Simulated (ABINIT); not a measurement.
Crystal: TiP.

```
Ti P
1.0
     4.23391    0.00000    0.00000
    -2.11696    3.66667    0.00000
     0.00000    0.00000    4.87092
Ti P
2 2
Direct
  0.33333 0.66667 0.25000
  0.66667 0.33333 0.75000
  0.66667 0.33333 0.25000
  0.33333 0.66667 0.75000
```

The cell comes from a database or a generator and needn't be the stable form of this composition.

Base run:

* Program: ABINIT 10.8.3 (patched build)
* Functional: PBEsol
* Potentials or basis: PseudoDojo NC SR PBEsol v0.4.1 standard
* Cutoff: 1143 eV
* k mesh: 7 × 7 × 6
* Occupations: fermi-dirac, width 0.05 eV
* Spin: no spin polarisation

Its results: band gap on the k mesh none (metal or under the smearing width); pressure -3.6 GPa.

Q: The run is repeated on the same cell with these changes: functional from PBEsol to LDA; potentials or basis from PseudoDojo NC SR PBEsol v0.4.1 standard to JTH PAW LDA v2.0; cutoff from 1143 eV to 544 eV. What comes out?

A: Band gap on the k mesh none (metal or under the smearing width); pressure -6.0 GPa.

Not every run made on this cell is shown here.

Wall time of the runs with 4 atoms in the input: LDA band structure, 2.8 min; PBEsol band structure, 13 min. They ran on one thread of Arm Neoverse V2. Launch command: `abinit run.abi > log 2>&1`. Each time covers all that its run computed. The hosts were shared with other jobs.
